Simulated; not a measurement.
# SiRu: competing structures

Computed with DFT r2SCAN, scalar-relativistic, plane waves, PAW. Settings: cutoff 500 eV, Γ-centred meshes no coarser than 0.19 Å⁻¹ for metals and 0.3 Å⁻¹ for insulators (2π included), Gaussian smearing.

Temperature and zero-point effects are left out. Larger cells and other orderings weren't all tried, so the list isn't exhaustive. The k mesh leaves about 4 meV/atom of noise in metals. No run is spin-polarised.

```json
{"#": "1", "started from": "database cell", "space group": "P2_13 (No. 198)", "atoms": "8", "V (Å³/atom)": "13.0", "ΔE (meV/atom)": "0", "gap on mesh (eV)": "0.30"}
{"#": "2", "started from": "database cell", "space group": "Pm-3m (No. 221)", "atoms": "2", "V (Å³/atom)": "12.4", "ΔE (meV/atom)": "10", "gap on mesh (eV)": "0.00"}
```

The lowest structure: Space group P2_13 (No. 198), cubic, a = 4.705 Å. Around Si lie 4 Ru at 2.38–2.41 Å, 3 Ru at 2.70 Å and 6 Si at 2.92 Å; around Ru lie 4 Si at 2.38–2.41 Å, 3 Si at 2.70 Å and 6 Ru at 2.88 Å. Its energy against the elements is -0.659 eV/atom. Formation energies are uncorrected and refer to the lowest elemental structures computed at the same level.

```xyz
8
Lattice="4.7048 0.0000 0.0000 0.0000 4.7048 0.0000 0.0000 0.0000 4.7048" Properties=species:S:1:pos:R:3 pbc="T T T"
Si    0.7641    1.5883    3.1165
Si    1.5883    3.1165    0.7641
Si    3.1165    0.7641    1.5883
Si    3.9406    3.9406    3.9406
Ru    4.0958    2.9613    1.7435
Ru    2.9613    1.7435    4.0958
Ru    1.7435    4.0958    2.9613
Ru    0.6089    0.6089    0.6089
```

The second: Space group Pm-3m (No. 221), cubic, a = 2.913 Å. Around Si lie 8 Ru at 2.52 Å and 6 Si at 2.91 Å; around Ru lie 8 Si at 2.52 Å and 6 Ru at 2.91 Å.

Task: At what pressure would number 2, the only denser structure, take over if both were incompressible?

Result: ΔE/ΔV is 10 meV/atom over 13.02 − 12.36 Å³/atom, about 2.5 GPa. This crude estimate ignores compression.

Cost: 8 of the runs behind this (inputs of 2 to 8 atoms) took 3 s to 3.5 min of wall time each (median 25 s), on 1 to 4 threads of Arm Neoverse V2 or Intel Xeon Platinum 8488C (Sapphire Rapids), where recorded. Launch command of the longest: `dft run input.yaml --threads 1 --pin off --max-ram 2560MiB --backend cpu --events-out ev --progress --plain --runs-dir out`. Some hosts were shared, and the program was a development build.
